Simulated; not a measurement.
# AlN with Fe replacing Al, one structure, two calculations

Cell: a supercell of AlN (wurtzite type, P6_3mc) built from a structure deposited in the COD, with the ions relaxed around the defect (PBE).

```
CELL_PARAMETERS angstrom
9.33900 0.00000 0.00000
-3.11300 5.39187 0.00000
0.00000 0.00000 9.96200
ATOMIC_POSITIONS crystal
Fe 0.11077 0.33318 0.99986
Al 0.11111 0.33336 0.49844
Al 0.11036 0.83277 0.99997
Al 0.11082 0.83308 0.49958
Al 0.44504 0.33339 0.99978
Al 0.44481 0.33345 0.49962
Al 0.44600 0.83496 0.99960
Al 0.44501 0.83392 0.49964
Al 0.77754 0.33430 0.99982
Al 0.77756 0.33361 0.49957
Al 0.77679 0.83137 0.99968
Al 0.77743 0.83260 0.49957
Al 0.22301 0.16581 0.25054
Al 0.22230 0.16647 0.74811
Al 0.22317 0.66880 0.25044
Al 0.22244 0.66713 0.74816
Al 0.55574 0.16692 0.24955
Al 0.55568 0.16691 0.74987
Al 0.55526 0.66633 0.24960
Al 0.55560 0.66656 0.74961
Al 0.88728 0.16535 0.25050
Al 0.88854 0.16642 0.74794
Al 0.88894 0.66677 0.24968
Al 0.88879 0.66654 0.74939
N 0.11100 0.33323 0.19706
N 0.11109 0.33339 0.68972
N 0.11120 0.83339 0.19068
N 0.11048 0.83282 0.68995
N 0.44442 0.33317 0.19060
N 0.44483 0.33362 0.69021
N 0.44468 0.83366 0.19050
N 0.44509 0.83382 0.69033
N 0.77793 0.33358 0.19060
N 0.77762 0.33379 0.69012
N 0.77755 0.83297 0.19052
N 0.77759 0.83259 0.69019
N 0.22261 0.16622 0.44116
N 0.22537 0.16213 0.93833
N 0.22277 0.66781 0.44113
N 0.22591 0.67644 0.93840
N 0.55570 0.16686 0.44025
N 0.55644 0.16810 0.94071
N 0.55543 0.66648 0.44032
N 0.55491 0.66549 0.94054
N 0.88805 0.16596 0.44122
N 0.88157 0.16097 0.93821
N 0.88886 0.66669 0.44026
N 0.88893 0.66681 0.94044
```

Sites (sets of like atoms) are named by element and the number of their first atom in this list.

First run. All values are calculated (DFT, PBE, plane waves and PAW, scalar-relativistic, collinear spin, 420 eV cutoff, Γ-centred 3×4×2 k-points, Fermi–Dirac smearing 0.01 eV), not measured. Start moments as typed (μB): 5 on each Fe, none on the rest. The program fits them to the shells of the files, so those used differ somewhat.

```csv
site,atom,V_zz (10²¹ V/m²),η,m (μB)
Fe,1,1.06,0.05,3.41
Al2,2,0.59,0.01,0.00
Al3,3,-0.58,0.28,0.01
Al5,5,0.47,0.76,0.00
Al7,7,0.45,0.89,0.00
Al9,9,0.47,0.76,0.00
Al11,11,0.44,0.85,0.00
Al13,13,0.54,0.12,0.00
Al15,15,0.54,0.12,0.00
Al21,21,0.54,0.15,0.00
N25,25,0.50,0.06,0.14
N38,38,0.46,0.34,0.15
N40,40,0.46,0.25,0.15
N46,46,0.51,0.26,0.14
```

Second run. The same atoms and settings, except that the functional is r2SCAN and the cutoff is 500 eV.

Task: What does the second run give?

Result: 

```
site  atom   V_zz     η  change of V_zz  m (μB)
  Fe     1   1.16  0.05           +0.10    3.59
 Al2     2   0.61  0.01           +0.02    0.00
 Al3     3  -0.55  0.46           +0.03    0.01
 Al5     5   0.49  0.63           +0.02    0.00
 Al7     7   0.47  0.73           +0.02    0.00
 Al9     9   0.49  0.61           +0.02    0.00
Al11    11   0.46  0.70           +0.02    0.00
Al13    13   0.52  0.11           -0.02    0.00
Al15    15   0.53  0.11           -0.01    0.00
Al21    21   0.53  0.12           -0.01    0.00
 N25    25   0.44  0.07           -0.06    0.14
 N38    38   0.39  0.32           -0.07    0.15
 N40    40   0.39  0.22           -0.07    0.15
 N46    46   0.43  0.21           -0.08    0.14
```

The largest change of V_zz along a kept axis is on Fe, from 1.06 to 1.16. In per cent, |V_zz| changes by +10 on Fe, -5 to +5 on Al, -15 to -13 on N (all sites that start above 0.5). Where |V_zz| stays above 0.1 and the axes keep their order, η moves most on Al3, from 0.28 to 0.46. On N35, N48, N43 (not in the table) the largest principal value lies along another axis in the second run, so the two V_zz can't be compared directly. The table leaves out 33 of the 47 sites, with |V_zz| up to 0.72; their tensors move by 0.04 at most along any direction. The statements above cover all sites. Isomer shifts (Fe against α-Fe, from the density at the nucleus and a line fitted to measured compounds for each functional; the lines scatter by about 0.1 mm/s, so smaller changes between functionals mean little): Fe 0.06 → 0.06 mm/s.

The defect repeats with the cell of 48 atoms, so it feels its images: sites between two images don't show the values beside a lone defect, and zeros or small values of η there can come from the images' arrangement. Al and N carry a gradient in the pure host already, so the values there aren't the defect's effect alone.
For the first run: With these PAW files V_zz is typically within 2 to 3 % of all-electron values, but misses above 10 % occur on Fe.
For the second run: The program didn't check the stability of this electronic state in full, so a lower one may lie near. With these PAW files V_zz is typically within 2 to 3 % of all-electron values, but misses above 10 % occur on Al, Fe.

Run times: of two timed runs behind this (inputs of 48 atoms), the shorter needed 4.5 min of wall time and the longer 4.9 min, on 4 threads of Arm Neoverse V2. Launch command: `dft run input.yaml --threads 4 --pin off --max-ram 8192MiB --backend cpu --events-out ev --progress --plain --runs-dir out`. The machines were shared, so the times are rough. The program was a development build.
